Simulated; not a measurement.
Sb: the effect of functional

The system is Sb.

```
CELL_PARAMETERS angstrom
-1.55523 1.55523 2.67529
1.55523 -1.55523 2.67529
1.55523 1.55523 -2.67529
ATOMIC_POSITIONS crystal
Sb 0.00000 0.00000 0.00000
```

This isn't the form of Sb at room conditions, which is rhombohedral.

The cell isn't the ideal one: volume scaled by 0.96.

Alike in all runs:

| Item | Value |
| --- | --- |
| Program | unnamed code |
| Task | single point |
| Potentials or basis | all-electron LAPW, scalar-relativistic |
| Basis error allowed | 0.001 eV/atom |
| k mesh | 12 × 12 × 12 |
| Occupations | fermi-dirac, width 0.05 eV |
| Spin | no spin polarisation |

| functional | cutoff | pressure (GPa) |
| --- | --- | --- |
| LDA | 193 eV (chosen from the basis error) | 0.3 |
| PBEsol | 192 eV (chosen from the basis error) | ? |
| r2SCAN | 192 eV (chosen from the basis error) | 4.2 |

Q: What does the run with functional PBEsol give?

A: Pressure 1.5 GPa.

Runs at the PBE level aren't shown here.

Wall time of the runs: PBEsol single point, 9.6 s; LDA single point, 9.8 s; r2SCAN single point, 15 s. They ran on one thread of Intel Xeon Platinum 8488C (Sapphire Rapids). This isn't a like-for-like benchmark. The hosts were shared with other jobs. The program was a development build.
